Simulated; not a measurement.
## LuPO₄: gradients before and after relaxing the atoms

Start: a structure deposited in the COD.

Space group I4_1/amd:1 (No. 141); a = 6.7914, c = 5.9585 Å.

| site | Wyckoff | site symmetry | x | y | z |
| --- | --- | --- | --- | --- | --- |
| Lu | 4a | -4m2 | 0.0000 | 0.5000 | 0.2500 |
| P | 4b | -4m2 | 0.0000 | 0.0000 | 0.5000 |
| O | 16h | .m. | 0.0000 | 0.1775 | 0.3410 |

One atom of each set is listed; the run and its k-mesh use a cell of 12 atoms with edges of 5.65, 5.65, 5.65 Å.

All values are calculated (DFT, PBE, plane waves and PAW, scalar-relativistic, 420 eV cutoff, Γ-centred 6×6×6 k-points, Fermi–Dirac smearing 0.02 eV), not measured.

The largest force at the start is 0.87 eV/Å. Relaxing the ions at fixed cell moves them by 0.023 Å at most (atom 12, O) and 0.019 Å rms. End positions:

Lu (0.0000, 0.5000, 0.2500)
P (0.0000, 0.0000, 0.5000)
O (0.0000, 0.1776, 0.3371)

| site | moved (Å) | first shell before | first shell after | V_zz before (10²¹ V/m²) | η before |
| --- | --- | --- | --- | --- | --- |
| Lu | 0.000 | 8 O at 2.26–2.36 Å | 8 O at 2.25–2.34 Å | -1.99 | 0.00 |
| P | 0.000 | 4 O at 1.53 Å | 4 O at 1.55 Å | -0.41 | 0.00 |
| O | 0.023 | 1 P at 1.53 Å, 2 Lu at 2.26–2.36 Å | 1 P at 1.55 Å, 2 Lu at 2.25–2.34 Å | 8.79 | 0.27 |

Q: What are V_zz and η after the relaxation?

A: 

```csv
site,V_zz after,η after,change of V_zz
Lu,-2.92,0.00,-0.93
P,-0.61,0.00,-0.20
O,9.21,0.21,+0.42
```

The largest change of V_zz is on Lu, from -1.99 to -2.92. In per cent, |V_zz| changes by +47 on Lu, +5 on O (all sites that start above 0.5).

Without spin–orbit coupling the gradients at and beside Lu can be off by some per cent, at some sites by more.
Before: At this cell the PBE pressure is 7 GPa, so with PBE the cell would grow if it were relaxed.
After: At this cell the PBE pressure is 5 GPa, so with PBE the cell would grow if it were relaxed.

Of two timed runs behind this (inputs of 12 atoms), the shorter took 25 s of wall time and the longer 55 s, on one thread of Arm Neoverse V2. Launch command: `dft run input.yaml --threads 1 --pin off --max-ram 2560MiB --backend cpu --events-out ev --progress --plain --runs-dir out`. The hosts were shared with other jobs. The program was a development build.
